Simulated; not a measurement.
Runs of the program on K. Symmetry: Im-3m, No. 229, cubic system. Conventional cell: a = 5.395 Å, b = 5.395 Å, c = 5.395 Å, α = 90.00°, β = 90.00°, γ = 90.00°.

| level | gap on the mesh (eV) | pressure (GPa) | relaxed volume (Å³/atom) |
| --- | --- | --- | --- |
| PBEsol+D3(BJ) | none | 0.0 | 65.28 |
| PBEsol+D3(BJ)-ATM | none | 0.0 | (a) |
| PBEsol | none | 0.0 | 70.96 |
| PBEsol+D4 | none | 0.0 | 69.99 |

Alike in all rows: task relaxation of cell and atoms; potentials or basis built-in PAW; no spin polarisation; cell relaxed; k mesh 7 × 7 × 7; cutoff (eV) 420; smearing fermi-dirac 0.05 eV.

Q: Fill in the values left out.

A: (a) 65.58.

Caveats: the plane-wave basis is chosen anew once the cell has moved, so the energies of steps on either side of that aren't comparable; the PAW data sets come from PBE, with cores solved anew for the run's functional, which leaves a small shift of forces and pressure; pairwise dispersion overbinds metals, which lowers pressure and volume (some runs); the volume moved by over 15 % (some runs).

A gap of «none» marks a metal or a gap under the smearing width.

Run times: 4 timed runs behind this needed 2 to 5.1 s of wall time each, on 2 threads of Intel Xeon Platinum 8488C (Sapphire Rapids). For example: PBEsol+D3(BJ) cell relaxation, 2.1 s; PBEsol cell relaxation, 2.3 s; PBEsol+D4 cell relaxation, 5.1 s. This isn't a like-for-like benchmark. The hosts were shared, so the times are rough. The program was a development build.
